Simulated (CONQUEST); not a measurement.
This CONQUEST 1.3 run on ZnO (zincite) needs a look.

File Conquest_input:

```
IO.Title ZnO
IO.Coordinates coords.dat
IO.FractionalAtomicCoords T
IO.Iprint 2
IO.Iprint_init 1
General.NumberOfSpecies 2
General.PseudopotentialType hamann
General.FunctionalType 104
General.DifferentFunctional T
AtomMove.TypeOfRun static
AtomMove.FullStress T
Grid.GridCutoff 8
DM.SolutionMethod diagon
Diag.MPMesh T
Diag.GammaCentred T
Diag.MPMeshX 4
Diag.MPMeshY 3
Diag.MPMeshZ 3
Diag.kT 0.00367493
minE.SCTolerance 1e-6
Diag.SmearingType 1
Diag.MPOrder 2
SC.MaxIters 50
IO.AtomChargeOutput T
%block ChemicalSpeciesLabel
1 65.390 Zn
2 16.000 O
%endblock
```

Contents of coords.dat:

```
    6.1403022146     0.0000000000     0.0000000000
    0.0000000000     9.8373642945     0.0000000000
    0.0000000000     0.0000000000    10.6353154086
8
  0.0000000000   0.0000000000   0.3333333330 1 T T T
  0.5000000000   0.0000000000   0.8333333330 1 T T T
  0.0000000000   0.5000000000   0.6666666670 1 T T T
  0.5000000000   0.5000000000   0.1666666670 1 T T T
  0.0000000000   0.8790100000   0.6666666670 2 T T T
  0.5000000000   0.8790100000   0.1666666670 2 T T T
  0.0000000000   0.3790100000   0.3333333330 2 T T T
  0.5000000000   0.3790100000   0.8333333330 2 T T T
```

Potentials or basis: PseudoDojo NC PBEsol, SZ, grid cutoff 8 Ha.

Run with:

```console
$ OMP_NUM_THREADS=1 Conquest
```

Output:

```text
Simulation cell dimensions:     6.1403 a0 x     9.8374 a0 x    10.6353 a0

      Atomic coordinates (a0)
         Atom         X         Y         Z  Species
            1    0.0000    0.0000    3.5451        1
            2    3.0702    0.0000    8.8628        1
            3    0.0000    4.9187    7.0902        1
            4    3.0702    4.9187    1.7726        1
            5    0.0000    8.6471    7.0902        2
            6    3.0702    8.6471    1.7726        2
            7    0.0000    3.7285    3.5451        2
            8    3.0702    3.7285    8.8628        2

         Monkhorst-Pack mesh:   4 x   3 x   3 gamma-centred
        This calculation includes non-local pseudopotentials,
         with a maximum core radius of      6.25288158

    Job title: ZnO
    Job to be run: static calculation

    Ground state search:
      Support functions represented with PAO basis
      1:1 PAO to SF mapping
      Non-spin-polarised electrons
      Solving for the K matrix using diagonalisation
[... 119 lines left out ...]
      |  XC correction           =         5.328834222901281 Ha
      | GS Energy with kT -> 0   =      -900.349676035346420 Ha
      | Free Energy as E-TS      =      -900.349670414586967 Ha
      |* Harris-Foulkes energy   =      -900.349692897624664 Ha
      |* DFT total energy        =      -900.349692897623981 Ha
      |  estimated accuracy      =        -0.000000000000682 Ha

    force: Forces on atoms (Ha/a0)
    force:  Atom   X              Y              Z
    force:     1  -0.0000000000   0.2373491327  -1.2616056517
    force:     2  -0.0000000000   0.2373491327  -1.2616056517
    force:     3  -0.0000000000   0.2373491327   1.2616056517
    force:     4   0.0000000000   0.2373491327   1.2616056517
    force:     5  -0.0000000000   0.2667790767  -0.7650248933
    force:     6   0.0000000000   0.2667790767  -0.7650248933
    force:     7  -0.0000000000   0.2667790767   0.7650248933
    force:     8   0.0000000000   0.2667790767   0.7650248933

    force: Maximum force :        1.26160565(Ha/a0) on atom         2 in z direction
    force: Force Residual:        1.07340989 Ha/a0
    force: Total stress:        -18.45929312     0.34175292     0.03578259 GPa
                             0.34175292   200.77274223     0.01442568
                             0.03578259     0.01442568  -805.61384181
    force: Average pressure:    207.76679756 GPa

    force: Finished force
    get_E_and_F: Change in energy during last step of electronic optimisation:  0.33233E-06

    BIBLIOGRAPHY: Please consider citing the following references in the conquest.bib file

    CONQUEST:         Bowler2002pt, Miyazaki2004, Nakata2020
    Basis:            Bowler2019
    DM:               Bowler:2006xr
    Pseudopotentials: Hamann2013, Bowler2019
    XC functional:    Wu2006

    Warnings written to file Conquest_warnings; please check
```

Question: How did it end, and where is the flaw?

Answer: The calculation finished and met its thresholds. The input holds a flaw that was put in on purpose: grid cutoff far too low (Grid.GridCutoff = 8). The program doesn't stop on it, so the numbers can't be trusted though the run ends normally.

Cost: the WC single point behind this took 9.4 s on one thread of Intel Xeon Platinum 8488C (Sapphire Rapids). The host was shared with other jobs, which can slow a run.
